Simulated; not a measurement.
# GaAs: convergence with smearing width

Input of the first run (smearing width 0.3 eV); the others differ in this setting and in those tied to it:

File input.yaml:

```yaml
crystal:
  lattice:
    - [-2.47805, 2.631704, 1.484833]
    - [2.47805, -2.631704, 1.484833]
    - [2.47805, 2.631704, -1.484833]
  atoms:
    - { symbol: As, position: [0.952416, 0.952416, 0.0] }
    - { symbol: Ga, position: [0.602063, 0.102063, 0.5] }
hamiltonian:
  xc: pbesol
  pseudopotentials: { kind: paw }
kpoints:
  mp_grid: { grid: [9, 9, 9] }
scf:
  occupations: { method: fermi_dirac, width: 0.3 }
output:
  forces: true
  stress: true
  eigenvalues: true
```

Potentials or basis: built-in PAW.

Command:

```bash
$ dft run input.yaml --threads 2 --pin off --max-ram 5632MiB --backend cpu --events-out ev --progress --plain --runs-dir out
```

Measurements of this composition are mostly on another form, of space group No. 216.

Hardware: 2 threads of Arm Neoverse V2, with other jobs on the host.

The values tried are 0.3 eV, 0.2 eV, 0.15 eV, 0.1 eV, 0.05 eV, 0.025 eV, 0.01 eV, 0.005 eV, loosest first. From which on does the largest force stay within 0.005 eV/Å of the tightest run that finished?

From 0.025 eV on.

```tsv
smearing width	energy less the tightest run, at zero smearing (meV/atom)	pressure (GPa)	largest force (eV/Å)	SCF cycles	CPU time (s)	peak memory (GiB)
0.3 eV	1.67	-3.38	0.028	7	7.3	0.39
0.2 eV	0.61	-3.73	0.032	7	7.2	0.39
0.15 eV	0.51	-3.87	0.034	7	6.8	0.39
0.1 eV	0.38	-3.99	0.038	7	6.8	0.39
0.05 eV	0.16	-4.09	0.043	7	6.8	0.39
0.025 eV	0.04	-4.13	0.047	7	6.8	0.39
0.01 eV	0.01	-4.15	0.049	6	6.7	0.39
0.005 eV	0.00	-4.17	0.051	6	6.6	0.39
```

Against the tightest run, the energy stays within 1 meV/atom from 0.2 eV on; the pressure stays within 0.1 GPa from 0.05 eV on. Narrower smearing needs a denser k mesh, so at a fixed mesh the narrowest width isn't the most accurate. The tightest run that finished is the yardstick and may itself not be fully converged.

Caveat, for the tightest run too: the PAW data sets come from PBE, with cores solved anew for the run's functional, which leaves a small shift of forces and pressure.
